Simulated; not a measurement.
The system is CdO.

```
Cd O
1.0
     3.64389    0.00000    0.00000
    -1.82195    3.15571    0.00000
     0.00000    0.00000    5.72849
Cd O
2 2
Direct
  0.33333 0.66667 0.99866
  0.66667 0.33333 0.49866
  0.33333 0.66667 0.38624
  0.66667 0.33333 0.88624
```

Measurements of this composition are mostly on another form, of space group No. 225.

Base run:

| Item | Value |
| --- | --- |
| Program | unnamed code |
| Functional | RPBE |
| Potentials or basis | built-in PAW |
| Cutoff | 420 eV (not typed: the program's choice for these potentials) |
| k mesh | 8 × 8 × 5 |
| Occupations | fermi-dirac, width 0.05 eV |
| Spin | no spin polarisation |

Its results: band gap on the k mesh none (metal or under the smearing width); pressure 6.0 GPa; largest force 0.014 eV/Å.

Q: The run is repeated on the same cell with these changes: functional from RPBE to PBE; cutoff from 420 eV (not typed: the program's choice for these potentials) to 350 eV. What comes out?

A: Band gap on the k mesh none (metal or under the smearing width); pressure 2.6 GPa; largest force 0.009 eV/Å.

PBE binds more tightly than RPBE, so the same cell stands under less pressure.

Caveats: the PAW data sets come from PBE, with cores solved anew for the run's functional, which leaves a small shift of forces and pressure (some runs); the pressure holds a Pulay correction of +4.0 GPa for the finite cutoff (some runs); the cutoff lies under the one recommended for these potentials (some runs).

Wall-clock times with 4 atoms in the input: PBE single point, 1.9 s; RPBE band structure, 11 s. They ran on 2 threads of Arm Neoverse V1. Launch command: `dft run input.yaml --threads 2 --pin off --max-ram 5632MiB --backend cpu --events-out ev --progress --plain --runs-dir out`. This isn't a like-for-like benchmark. The hosts were shared, so the times are rough. The program was a development build.
